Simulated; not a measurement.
**NaScSe2: what symmetry allows forces and stress to be**

```yaml
crystal:
  lattice:
    - [1.95718, 1.12998, 6.79078]
    - [-1.95718, 1.12998, 6.79078]
    - [0.00000, -2.25996, 6.79078]
  atoms:
    - { symbol: Na, position: [0.99919, 0.99919, 0.99919] }
    - { symbol: Sc, position: [0.50608, 0.50608, 0.50608] }
    - { symbol: Se, position: [0.24152, 0.24152, 0.24152] }
    - { symbol: Se, position: [0.75321, 0.75321, 0.75321] }
```

The calculation used DFT PBE, scalar-relativistic, plane waves, PAW.

Plane waves to 420 eV, a k mesh through Γ of 9×9×9 on the computed 4-atom cell and Gaussian smearing (0.02 eV); no spin polarisation.

This distorted cell has space group R3m, with 6 operations.

Problem. Without a calculation: in which directions can each atom feel a force?

Solution. A force must be left unchanged by every operation that keeps its atom in place, so it lies in the space that those operations leave fixed. Atoms that the group maps onto each other feel forces of one size.
```json
{"atom": "Na1", "site symmetry": "3m", "operations at the site": "6", "equivalent to atom": "1", "allowed force (Cartesian)": "along (0.00, 0.00, 1.00)"}
{"atom": "Sc2", "site symmetry": "3m", "operations at the site": "6", "equivalent to atom": "2", "allowed force (Cartesian)": "along (0.00, 0.00, 1.00)"}
{"atom": "Se3", "site symmetry": "3m", "operations at the site": "6", "equivalent to atom": "3", "allowed force (Cartesian)": "along (0.00, 0.00, 1.00)"}
{"atom": "Se4", "site symmetry": "3m", "operations at the site": "6", "equivalent to atom": "4", "allowed force (Cartesian)": "along (0.00, 0.00, 1.00)"}
```

That leaves 4 independent force components of 12, tied by 1 condition that the forces sum to zero, so 3 remain. A relaxation in this cell that keeps the symmetry moves the atoms in these directions alone.

Problem. And the stress tensor?

Solution. It must be invariant under the point group, which leaves 2 independent components: yz, xz, xy vanish; xx = yy.

Problem. Do the computed values obey this?

Solution. Yes. Forces (eV/Å):
```
Na1  0.000  0.000  0.199
Sc2  0.000  0.000 -1.672
Se3  0.000  0.000  0.169
Se4  0.000  0.000  1.303
```

Stress (GPa, compression positive, xx yy zz yz xz xy): 1.37 1.37 0.05 0.00 0.00 0.00. The program imposes the same operations on density, forces and stress, so this confirms the analysis and is no independent test of the calculation.

Time and hardware: the PBE single point behind this (4 atoms in its input) took 11 s (wall time) on one thread (processor not recorded). The program was a development build.
